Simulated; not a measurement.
Reading a calculation: KTaO3 (perovskite structure)

**What was measured.** A measured cell of cubic KTaO3 (space group Pm-3m) at 298 K, from the Crystallography Open Database (2000, doi:10.1107/S0108768100003906), has a = 3.988 Å and 12.69 Å³/atom.

Computed with an electronic-structure code (plane waves, PAW, 420 eV cutoff): PBE, scalar-relativistic, no spin polarisation, 8×8×8 k-mesh, Gaussian smearing of 0.05 eV. The datasets are the program's generated set soft_2.

The start was a prototype's sites filled with these elements; the Crystallography Open Database holds the compound in this structure. The ideal cubic cell shuts out tilts of the octahedra, which such structures often take.

The relaxed structure (symmetry read at 0.01 Å). The structure is cubic, space group Pm-3m (No. 221). Conventional cell: a = 4.024 Å, b = 4.024 Å, c = 4.024 Å, α = 90.00°, β = 90.00°, γ = 90.00°. K (site symmetry m-3m) is surrounded by 12 O at 2.85 Å. Ta (site symmetry m-3m) is surrounded by 6 O at 2.01 Å. Around O (site symmetry 4/mmm) lie 2 Ta at 2.01 Å. (Shells end 15 % past the nearest neighbour.)

Q: Should it be a metal or an insulator?

A: Formal charges K⁺, Ta⁵⁺, O²⁻ balance and leave closed shells on every ion, so a band insulator is expected, and the gap is 2.16 eV.

Q: What kind of gap is it?

A: It is indirect: 2.16 eV, against 2.78 eV for the smallest direct gap. Within 0.6 eV of the edges the projected states are 100 % O 2p at the top of the valence band and 94 % Ta 5d at the bottom of the conduction band. The lowest excitation takes an electron from O back to Ta, as in polar semiconductors.

Q: What fixes the bond lengths?

A: Shannon's ionic radii give a check on the bond lengths: K⁺ with 12 neighbours 1.64 Å + O²⁻ 1.40 Å = 3.04 Å against a computed mean of 2.85 Å; Ta⁵⁺ with 6 neighbours 0.64 Å + O²⁻ 1.40 Å = 2.04 Å against a computed mean of 2.01 Å. The largest miss is -6 %; bonds shorter than the sum are usual where the bond is partly covalent, as with large, soft anions.

Q: How ionic is it?

A: Bader charges against formal ones: K +0.82 (+1), Ta +2.91 (+5), O −1.24 (−2). The cations give up 62 % of the formal charge; Bader charges stay under formal ones because the anions' density reaches into the cations' basins, the more so the higher the formal charge and the softer the anion.

Q: How stiff is it, in energy terms?

A: B0·V0 = 188.3 GPa × 13.04 Å³ = 15.32 eV/atom sets the scale: near the minimum ΔE ≈ ½ B0 V0 x², with x = V/V0 − 1, and a pressure of 1.9 GPa squeezes the volume by about 1 %. At the ends of the curve: x = −5.5 % predicts 23.2 meV/atom and the run gives 25.7; x = +10.0 % predicts 76.6 meV/atom and the run gives 64.3. The curve is steeper than the parabola on the compressed side and flatter on the expanded side: the bulk modulus rises with pressure.

Q: Which Debye temperature follows from the elastic moduli?

A: K = 188 GPa and G = 123 GPa (Hill). With a density of 6.829 g/cm³ (mean mass 53.6 u, 13.04 Å³/atom), K = 188.3 and G = 122.7 GPa from the unrounded constants, v_l = √((K + 4G/3)/ρ) = 7180 m/s and v_t = √(G/ρ) = 4240 m/s. The mean [(1/v_l³ + 2/v_t³)/3]^(−1/3) is 4700 m/s, and θ_D = (ħ/k_B)(6π²/V)^(1/3) v_m ≈ 590 K, with V the volume an atom.

All results together:

| Quantity | Value |
| --- | --- |
| Volume | 13.04 Å³/atom |
| Band gap | 2.16 eV |
| Smallest direct gap | 2.78 eV |
| Bader charges | K 0.82; Ta 2.91; O -1.24 e |
| Formation energy from the elements (0 K, uncorrected) | -2.66 eV/atom |
| Bulk modulus (Birch–Murnaghan) | 188 GPa |
| Pressure derivative B0′ | 4.5 |
| Shear modulus (Hill) | 123 GPa |
| Young's modulus | 302 GPa |
| Poisson's ratio | 0.23 |
| Elastically stable | yes |

**Against experiment.** PBE gives 4.024 Å and 13.04 Å³/atom, +2.7 % in volume (+0.9 % in length) from the database's cell. PBE usually overestimates volumes by a few per cent. Spin–orbit coupling, left out, also moves the volume of such heavy elements' compounds.

Kohn–Sham gaps of semilocal functionals lie under measured ones, often by a third or more. For elements this heavy, spin–orbit coupling would shift levels and gaps; it isn't included here.

Wall time of the runs with 5 atoms in the input, where recorded: PBE single point (8 runs), 0.97 to 13 s each; PBE elastic-constant run, 12 s. They ran on 4 threads of Arm Neoverse V2. Launch command: `dft run input.yaml --threads 4 --pin off --max-ram 7168MiB --backend cpu --events-out ev --progress --plain --runs-dir out`. Each time covers all that its run computed. The hosts were shared, and the program was a development build.
